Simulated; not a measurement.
## Ga2Pt: pressure against volume

Ga2Pt, Fm-3m, a = 5.933 Å. The structure is a COD entry; whether it is the stable form wasn't checked. The program: r2SCAN, PAW, 500 eV, Γ-centred 12×12×12 mesh on 3 atoms, Gaussian smearing 0.10 eV; no spin polarisation. Symmetry fixes shape and atoms, so the cell is only scaled; pressure is positive in compression.

```tsv
V (Å³/atom)	P (GPa)
15.318	23.80
15.840	?
16.363	9.75
16.885	4.42
17.407	-0.01
17.929	-3.70
18.451	-6.75
19.148	-9.94
```

**Question.** Take V0 = 17.407 Å³/atom, count pressures from its P0 = -0.01 GPa, fit the third-order Birch–Murnaghan form to the other rows, and predict the missing pressure.

**Answer.** With the Eulerian strain f = ½[(V0/V)^(2/3) − 1] and y = (P − P0)/[3f(1 + 2f)^(5/2)], the form is the line y = B0 + 1.5 B0 (B0′ − 4) f. Rows (f, y): 0.04448, 144.2; 0.02105, 139.4; 0.01025, 136.9; -0.00975, 132.5; -0.01904, 130.0; -0.03079, 126.0. Means f = 0.002700, y = 134.83; Σ(Δf)² = 0.003889, ΣΔfΔy = 0.9207; the slope is their ratio. y = 134.2 + 236.8 f GPa, so B0 = 134.2 GPa and B0′ = 4 + 2 × (236.8)/(3 × 134.2) = 5.18. At V = 15.840, f = 0.03245, y = 141.88 and P = 16.15 GPa. The run gave 16.14 GPa, so the fit is 0.01 GPa too high, within the rms miss on the fitted rows (0.05 GPa).

Spin–orbit coupling is left out, which can shift energies with elements as heavy as these.

Wall time of the runs with 3 atoms in the input, where recorded: r2SCAN single point (7 runs), 10 to 15 s each on one thread of Arm Neoverse V2; r2SCAN cell relaxation, 25 s on 2 threads of Intel Xeon Platinum 8259CL (Skylake/Cascade Lake). The times give a sense of scale, and aren't a controlled comparison. The hosts were shared, so the times are rough. The program was a development build.
